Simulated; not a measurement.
The system is Si.

```
Si
1.0
     2.62054    0.00000    0.00000
    -1.31027    2.26946    0.00000
     0.00000    0.00000    2.46635
Si
1
Cartesian
  0.0000 0.0000 0.0000
```

This isn't the form of Si at room conditions, which is diamond.

- Program: an electronic-structure code
- Task: relaxation of cell and atoms
- Functional: PBE
- Potentials or basis: built-in PAW
- Cutoff: 420 eV (not typed: the program's choice for these potentials)
- k mesh: 12 × 12 × 11
- Occupations: fermi-dirac, width 0.05 eV
- Spin: no spin polarisation

At the start: volume 14.67 Å³/atom.

Question: Where does the relaxation end?

Answer: It ends after 6 steps and the volume is 15.05 Å³/atom (+2.6 %); space group P6/mmm (No. 191, to 0.05 Å).

Step by step:
| step | energy change (eV) | largest force (eV/Å) | volume (Å³) |
| --- | --- | --- | --- |
| 1 | 0.0000 | 0.0000 | 14.67 |
| 2 | -0.0046 | 0.0000 | 14.95 |
| 3 | -0.0050 | 0.0000 | 15.04 |
| 4 | -0.0051 | 0.0000 | 15.04 |
| 5 | -0.0051 | 0.0000 | 15.05 |
| 6 | -0.0051 | 0.0000 | 15.05 |

Final structure:
```
Si
1.0
     2.63342    0.00000    0.00000
    -1.31671    2.28061    0.00000
     0.00000    0.00000    2.50572
Si
1
Direct
  0.00000 0.00000 0.00000
```

Caveat: the plane-wave basis is chosen anew once the cell has moved, so the energies of steps on either side of that aren't comparable.

Timing: a run of the PBE cell relaxation behind this took 4 s (wall time) on 2 threads of Arm Neoverse V1, with a peak memory of 0.28 GiB. Launch command: `dft run input.yaml --threads 2 --pin off --max-ram 5632MiB --backend cpu --events-out ev --progress --plain --runs-dir out`. The host was shared, so the time is rough. The program was a development build.
